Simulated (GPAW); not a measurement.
**NdCd in GPAW: convergence with smearing width (eV)**

Input of the first run (smearing width (eV) 0.5); the others differ in this setting and in those tied to it:

Contents of run.py:

```python
from ase.dft.bandgap import bandgap
from ase.io import read, write
from ase.units import GPa
from gpaw import GPAW, PW

atoms = read('POSCAR')
atoms.set_initial_magnetic_moments([3.0, 0.0])

calc = GPAW(mode=PW(800),
            xc='LDA',
            kpts={'size': (5, 5, 5), 'gamma': True},
            occupations={'name': 'methfessel-paxton', 'width': 0.5, 'order': 1},
            nbands=27,
            convergence={'density': 1e-05, 'energy': 1e-05},
            maxiter=100,
            txt='gpaw.txt')
atoms.calc = calc
energy = atoms.get_potential_energy()
forces = atoms.get_forces()
stress = atoms.get_stress()
calc.write('gs.gpw')
write('result.traj', atoms)
print(f'Energy: {energy:.6f} eV')
print('Forces (eV/A):')
print(forces.round(4))
print('Stress (GPa):', (stress / GPa).round(3))
print('Moments:', calc.get_magnetic_moments().round(3))
print('Fermi level:', round(calc.get_fermi_level(), 4), 'eV')
print(f'Gap: {bandgap(calc)[0]:.4f} eV, direct: {bandgap(calc, direct=True)[0]:.4f} eV')
```

Contents of POSCAR:

```
NdCd
1.0
    3.8446074700      0.0000000000      0.0000000000
    0.0000000000      3.8446074700      0.0000000000
    0.0000000000      0.0000000000      3.8446074700
Nd Cd
1 1
Direct
    0.5000000000      0.5000000000      0.5000000000
    0.0000000000      0.0000000000      0.0000000000
```

Potentials or basis: the program's PAW data sets (release 1.2.1) made for this functional, pw.

Launch:

```console
$ OMP_NUM_THREADS=1 python run.py
```

The cell comes from a database or a generator and needn't be the stable form of this composition.

Hardware: 1 thread of Arm Neoverse V2, on a shared host.

Q: The values tried are 0.5, 0.3, 0.2, 0.15, 0.1, 0.05, 0.025, 0.01, loosest first. From which on does the pressure stay within 0.1 GPa of the tightest run that finished?

A: From 0.1 on.

```
smearing width (eV)  energy less the tightest run, at zero smearing (meV/atom)  pressure (GPa)  largest site moment (μB)  SCF cycles  CPU time (s)  peak memory (GiB)
                0.5                                                     -63.60           -3.24                      3.36          14            36               0.22
                0.3                                                     -23.69           -3.42                      3.36          14            36               0.22
                0.2                                                      -8.46           -3.54                      3.37          14            35               0.22
               0.15                                                      -3.08           -3.62                      3.37          15            39               0.22
                0.1                                                       0.25           -3.70                      3.37          15            39               0.22
               0.05                                                       1.08           -3.76                      3.37          15            39               0.22
              0.025                                                       0.25           -3.77                      3.37          15            39               0.22
               0.01                                                       0.00           -3.77                      3.37          15            38               0.22
```

Against the tightest run, the energy stays within 1 meV/atom from 0.025 on; the largest site moment stays within 0.02 μB from 0.5 on. Narrower smearing needs a denser k mesh, so at a fixed mesh the narrowest width isn't the most accurate. The tightest run that finished is the yardstick and may itself not be fully converged.

Caveat, for the tightest run too: one-centre terms of the f shell are cut off; the magnetic or orbital state may not be the lowest; this smearing can pin the Fermi level at a band edge; spin-orbit coupling is left out, which moves the levels of the heavy elements; without U or exact exchange the f levels are misplaced, which can close gaps and shift moments and volumes. The state reached can hang on the start; a lower one may exist.
